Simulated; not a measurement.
Crystal: ZrTiN2.

```
Zr Ti N
1.0
     3.15874    0.00000    0.00000
     0.00000    3.15874    0.00000
     0.00000    0.00000    4.45966
Zr Ti N
1 1 2
Direct
  0.00000 0.00000 0.00000
  0.50000 0.50000 0.50000
  0.50000 0.50000 0.00000
  0.00000 0.00000 0.50000
```

The cell comes from a database or a generator and needn't be the stable form of this composition.

Base run:

| Quantity | Value |
| --- | --- |
| Program | unnamed code |
| Functional | r2SCAN |
| Potentials or basis | all-electron LAPW, scalar-relativistic |
| Cutoff | 286 eV (chosen from the basis error) |
| Basis error allowed | 0.002 eV/atom |
| k mesh | 8 × 8 × 6 |
| Occupations | fermi-dirac, width 0.05 eV |
| Spin | no spin polarisation |

Its results: pressure -4.7 GPa.

Problem. The run is repeated on the same cell with these changes: functional from r2SCAN to LDA. What comes out?

Solution. Pressure -15.3 GPa.

Wall-clock times with 4 atoms in the input: LDA band structure, 20 s; r2SCAN band structure, 24 s. They ran on 2 threads of Arm Neoverse V2. The times give a sense of scale, and aren't a controlled comparison. The hosts were shared with other jobs. The program was a development build.
